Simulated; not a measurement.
TiRu:

```
Ru Ti
1.0
     3.06700    0.00000    0.00000
     0.00000    3.06700    0.00000
     0.00000    0.00000    3.06700
Ru Ti
1 1
Direct
  0.00000 0.00000 0.00000
  0.50000 0.50000 0.50000
```

- Program: an electronic-structure code
- Task: relaxation of cell and atoms
- Functional: B3LYP
- Potentials or basis: built-in PAW
- Cutoff: 420 eV (not typed: the program's choice for these potentials)
- k mesh: 5 × 5 × 5
- Occupations: fermi-dirac, width 0.05 eV
- Spin: no spin polarisation

At the start: volume 14.42 Å³/atom.

Question: How do energy, volume and symmetry change on relaxing?

Answer: It ends after 5 steps and the volume is 14.68 Å³/atom (+1.8 %); space group Pm-3m (No. 221, to 0.05 Å).

Step by step:
```csv
step,energy change (eV),largest force (eV/Å),volume (Å³)
1,0.0000,0.0000,28.85
2,-0.0010,0.0000,29.82
3,-0.0062,0.0000,29.37
4,-0.0062,0.0000,29.36
5,-0.0063,0.0000,29.36
```

Final structure:
```yaml
crystal:
  lattice:
    - [3.08485, 0.00000, 0.00000]
    - [0.00000, 3.08485, 0.00000]
    - [0.00000, 0.00000, 3.08485]
  atoms:
    - { symbol: Ru, position: [0.00000, 0.00000, 0.00000] }
    - { symbol: Ti, position: [0.50000, 0.50000, 0.50000] }
```

Caveat: the k mesh is coarse (spacing up to 0.41 Å⁻¹), so the values aren't converged, least of all with exact exchange; the plane-wave basis is chosen anew once the cell has moved, so the energies of steps on either side of that aren't comparable; the PAW data sets come from PBE, with cores solved anew for the run's functional, which leaves a small shift of forces and pressure.

Time and hardware: the B3LYP cell relaxation behind this (2 atoms in its input) took 52 s on one NVIDIA H100 GPU, with 2 threads of AMD EPYC 7R13 (Zen 3). The host was shared, so the time is rough. The program was a development build.
